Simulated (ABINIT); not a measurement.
Runs of ABINIT 10.8.3 (patched build) on AlAs. It takes space group F-43m (No. 216, cubic). Conventional cell: a = 5.661 Å, b = 5.661 Å, c = 5.661 Å, α = 90.00°, β = 90.00°, γ = 90.00°. As (site symmetry -43m) has 4 Al at 2.45 Å as nearest neighbours. Al (site symmetry -43m) has 4 As at 2.45 Å as nearest neighbours. 

```tsv
potentials or basis	cutoff (eV)	fine-grid cutoff	gap on the mesh (eV)	pressure (GPa)
PseudoDojo NC SR PBE v0.4.1 standard	1361	-	1.81	0.5
unnamed-code NC r2SCAN	1469	-	1.80	0.6
JTH PAW PBE v2.0	490	979.61 eV	1.80	0.5
SG15 NC PBE v1.2	1143	-	1.70	(a)
Unnamed-code PAW PBE default generated set, frozen core	490	979.61 eV	1.80	0.6
```

Alike in all rows: task band structure; level r2SCAN; no spin polarisation; cell as given; k mesh 8 × 8 × 8; smearing fermi-dirac 0.05 eV.

**Question.** Fill in the values left out.

**Answer.** (a) 2.0.

Caveats: the potentials were made for another functional, which shifts forces and pressure (some runs); the PAW data sets were made with another functional, which shifts forces and pressure a little (some runs); a meta-GGA on potentials with a model core is unreliable (some runs); the atomic spheres overlap (some runs).

A k mesh can miss the band edges, and the runs leave out spin-orbit coupling on As.

The runs don't all hold the same shells in valence.

Run times: 5 timed runs behind this (r2SCAN band structure; inputs of 2 atoms) needed 52 s to 12 min of wall time each (median 2.3 min), on 4 MPI ranks of Arm Neoverse V1. Launch command: `mpirun --bind-to none -np 4 abinit run.abi > log 2>&1`. The hosts were shared with other jobs, which can slow a run.
